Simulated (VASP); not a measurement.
Set up this calculation in VASP 6.6.1, as the native input.

* Task: single point
* Functional: PBE
* Potentials or basis: VASP PAW PBE potentials, release 64 (Sb, Cu, S)
* Cutoff: 520 eV
* k mesh: 5 × 5 × 5
* Occupations: fermi-dirac, width 0.05 eV
* Spin: no spin polarisation
* Hubbard terms: Cu d U = 6 eV
* Further INCAR settings: ALGO = Fast; EDIFF = 1e-06; NBANDS = 41

The structure of Cu3SbS4 lies in POSCAR:

```
Cu3SbS4
1.0
   -2.6955500000      2.6955500000      5.3816500000
    2.6955500000     -2.6955500000      5.3816500000
    2.6955500000      2.6955500000     -5.3816500000
Sb Cu S
1 3 4
Direct
    0.0000000000      0.0000000000      0.0000000000
    0.5000000000      0.5000000000      0.0000000000
    0.7500000000      0.2500000000      0.5000000000
    0.2500000000      0.7500000000      0.5000000000
    0.8746900000      0.3831500000      0.0000000000
    0.1253100000      0.1253100000      0.5084600000
    0.3831500000      0.8746900000      0.0000000000
    0.6168500000      0.6168500000      0.4915400000
```

These files were run (other wordings do the same):

INCAR

```
PREC = Accurate
ENCUT = 520
EDIFF = 1E-6
ISMEAR = -1
SIGMA = 0.05
LREAL = False
LASPH = True
NELM = 80
ALGO = Fast
ISIF = 2
LWAVE = False
LCHARG = True
LMAXMIX = 4
LDAU = True
LDAUTYPE = 2
LDAUL = -1 2 -1
LDAUU = 0 6 0
LDAUJ = 0 0 0
LDAUPRINT = 1
GGA = PE
LELF = True
LVHAR = True
NBANDS = 41
```

KPOINTS

```
regular mesh
0
Gamma
  5 5 5
```

Potentials or basis: VASP PAW PBE potentials, release 64 (Sb, Cu, S).

Command:

```sh
$ cat potpaw_PBE.64/Sb/POTCAR potpaw_PBE.64/Cu/POTCAR potpaw_PBE.64/S/POTCAR > POTCAR
$ mpirun -np 1 vasp_std > vasp.out
```

It gave:

| Item | Value |
| --- | --- |
| Pressure | 2.0 GPa |
| Largest force | 0.361 eV/Å |
| Band gap on the k mesh | 0.31 eV, direct |

Caveat: spin-orbit coupling is left out, which moves the levels of the heavy elements; an odd mesh through Γ misses points on the zone boundary, where band edges often lie.

Wall time 2.3 min on 1 thread of Intel(R) Xeon(R) 6975P-C (Granite Rapids), with other jobs on the host, peak memory 0.4 GiB.
